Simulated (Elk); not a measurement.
The system is CuCl.

```
CELL_PARAMETERS angstrom
3.91000 0.00000 0.00000
-1.95500 3.38616 0.00000
0.00000 0.00000 6.42000
ATOMIC_POSITIONS crystal
Cu 0.66667 0.33333 0.50000
Cu 0.33333 0.66667 0.00000
Cl 0.66667 0.33333 0.88500
Cl 0.33333 0.66667 0.38500
```

Base run:

```yaml
Program: Elk 11.2.3 (patched build)
Functional: TB-mBJ
Potentials_or_basis: APW+lo
rgkmax: 8
k_mesh: 8 × 8 × 4
Occupations: fermi-dirac, width 0.05 eV
Spin: no spin polarisation
```

Its results: band gap on the k mesh 1.65 eV, direct.

Problem. The run is repeated on the same cell with these changes: functional from TB-mBJ to PBEsol. What comes out?

Solution. Band gap on the k mesh 0.34 eV, direct.

Caveats: some core charge leaks from the spheres; this is a model potential without an energy functional, so only levels have meaning (some runs).

Wall times with 4 atoms in the input: PBEsol band structure, 44 s; TB-mBJ band structure, 4.5 min. They ran on 8 threads of Arm Neoverse V2. The times give a sense of scale, and aren't a controlled comparison. The hosts were shared with other jobs.
